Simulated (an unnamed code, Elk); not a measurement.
**Density of states of LuTe**

```
CELL_PARAMETERS angstrom
0.00000 3.00691 3.00691
3.00691 0.00000 3.00691
3.00691 3.00691 0.00000
ATOMIC_POSITIONS crystal
Lu 0.00000 0.00000 0.00000
Te 0.50000 0.50000 0.50000
```

Structure from Materials Project entry mp-1254 (possibly hypothetical), not relaxed further.

No spin–orbit coupling, which matters for the heavy atoms here.

The calculation used DFT, PBE, all-electron APW+lo, Dirac cores, scalar-relativistic bands (Elk 11.2.3 with local patches).

Numerical set-up: a Γ-centred 10×10×10 k mesh, Fermi–Dirac smearing of 0.0544 eV, R·Kmax = 8 on the mean sphere radius, lmax = 10, no spin polarisation; the unnamed code's LAPW agrees with Elk's plain run of this crystal in finding no gap (where the two part, Elk's levels and gaps are left out).

States per eV and cell, averaged over 0.4 eV, from -7.1 to 5.9 eV, with energies (bin centres) from the Fermi level; empty bins are left out. The partial columns, the largest 3 alone, are parts inside the muffin-tin spheres by angular momentum, or the part between the spheres (interstitial), summed over atoms of an element.

| E (eV) | total | Lu f | interstitial | Lu d |
| --- | --- | --- | --- | --- |
| -7.0 | 0.30 | 0.06 | 0.13 | 0.01 |
| -6.6 | 15.35 | 14.33 | 0.56 | 0.03 |
| -6.2 | 22.44 | 21.18 | 0.69 | 0.05 |
| -5.8 | 2.01 | 0.33 | 0.86 | 0.07 |
| -5.4 | 0.89 | 0.07 | 0.41 | 0.04 |
| -5.0 | 1.05 | 0.03 | 0.50 | 0.06 |
| -4.7 | 2.09 | 0.04 | 0.95 | 0.18 |
| -4.3 | 3.46 | 0.06 | 1.44 | 0.40 |
| -3.9 | 2.57 | 0.05 | 1.05 | 0.27 |
| -3.5 | 1.08 | 0.03 | 0.43 | 0.10 |
| -3.1 | 0.44 | 0.01 | 0.17 | 0.04 |
| -2.7 | 0.17 | 0.01 | 0.06 | 0.01 |
| -2.3 | 0.03 | 0.00 | 0.01 | 0.00 |
| -2.0 | 0.03 | 0.00 | 0.02 | 0.01 |
| -1.6 | 0.16 | 0.00 | 0.09 | 0.05 |
| -1.2 | 0.35 | 0.00 | 0.19 | 0.11 |
| -0.8 | 0.54 | 0.00 | 0.28 | 0.19 |
| -0.4 | 0.83 | 0.01 | 0.42 | 0.30 |
| 0.0 | 1.20 | 0.01 | 0.58 | 0.44 |
| 0.4 | 1.58 | 0.01 | 0.74 | 0.58 |
| 0.7 | 1.89 | 0.01 | 0.82 | 0.70 |
| 1.1 | 2.74 | 0.01 | 1.09 | 1.10 |
| 1.5 | 3.03 | 0.01 | 1.11 | 1.40 |
| 1.9 | 3.26 | 0.01 | 1.06 | 1.78 |
| 2.3 | 2.15 | 0.01 | 0.68 | 1.17 |
| 2.7 | 3.07 | 0.02 | 0.95 | 1.68 |
| 3.1 | 3.30 | 0.02 | 1.09 | 1.66 |
| 3.4 | 2.04 | 0.02 | 0.80 | 0.77 |
| 3.8 | 1.47 | 0.01 | 0.57 | 0.51 |
| 4.2 | 1.82 | 0.02 | 0.83 | 0.42 |
| 4.6 | 1.32 | 0.01 | 0.63 | 0.26 |
| 5.0 | 0.31 | 0.00 | 0.14 | 0.07 |
| 5.4 | 0.03 | 0.00 | 0.02 | 0.01 |
| 5.8 | 0.38 | 0.00 | 0.12 | 0.16 |

(1) Which of the resolved shells contributes most within 0.3 eV of the Fermi level?

(2) Where is the centre of the filled Lu f states between -15 eV and the top of the filled states?

Results:

(1) Lu d, with 37 % of all states there; Te d follows with 5 %.

(2) -6.31 eV from the Fermi level.

Wall-clock times with 2 atoms in the input: unnamed code, 28 s on one thread of Arm Neoverse V2. The unnamed code was a development build.
